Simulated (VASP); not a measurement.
Set up this calculation in VASP 6.6.1, as the native input.

```
Task                   : single point
Functional             : LDA
Potentials or basis    : VASP PAW LDA potentials, release 64 (Al, O)
Cutoff                 : 900 eV
k mesh                 : 7 × 7 × 7
Occupations            : gaussian, width 0.05 eV
Spin                   : no spin polarisation
Further INCAR settings : ADDGRID = False; ALGO = Normal; EDIFF = 1e-08; NBANDS = 35
```

The structure of Al2O3 (Corundum) lies in POSCAR:

```
Al2O3
1.0
    2.3802500000      1.3742379782      4.3318666667
   -2.3802500000      1.3742379782      4.3318666667
    0.0000000000     -2.7484759565      4.3318666667
Al O
4 6
Direct
    0.8509570000      0.8228870000      0.8617310000
    0.6817220000      0.6319010000      0.6541060000
    0.1464030000      0.1326120000      0.1555620000
    0.3642150000      0.3677450000      0.3250590000
    0.0351870000      0.7505890000      0.4441950000
    0.7459800000      0.4555880000      0.0458930000
    0.4256180000      0.0697280000      0.7641460000
    0.9449050000      0.2597530000      0.5552120000
    0.2512150000      0.5423300000      0.9572070000
    0.5580380000      0.9244940000      0.2414880000
```

The cell isn't the ideal one: grid = ENCUT=900 k=7x7x7 ISMEAR=0 SIGMA=0.05 PREC=Accurate EDIFF=1e-08 LREAL=False ADDGRID=False LASPH=True; atoms moved at random, drawn with an rms of 0.1 Å.

These files were run (other wordings do the same):

INCAR

```
SYSTEM = Al2O3
PREC = Accurate
ENCUT = 900
EDIFF = 1E-8
ISMEAR = 0
SIGMA = 0.05
LREAL = .FALSE.
LASPH = .TRUE.
NELM = 100
ALGO = Normal
ISIF = 2
LWAVE = .FALSE.
LCHARG = .FALSE.
GGA = CA
NBANDS = 35
ADDGRID = .FALSE.
```

KPOINTS

```
regular mesh
0
G
  7 7 7
  0 0 0
```

Potentials or basis: VASP PAW LDA potentials, release 64 (Al, O).

The run is started by

```sh
$ cat potpaw_LDA.64/Al/POTCAR potpaw_LDA.64/O/POTCAR > POTCAR
$ mpirun -np 1 vasp_std > vasp.out
```

It gave:

```
Pressure               : 1.2 GPa
Largest force          : 4.735 eV/Å
Band gap on the k mesh : 5.63 eV, direct
```

Caveat: an odd mesh through Γ misses points on the zone boundary, where band edges often lie.

Wall time 21 min on 1 thread of Intel(R) Xeon(R) Platinum 8488C (Sapphire Rapids) (shared host), peak memory 0.84 GiB.
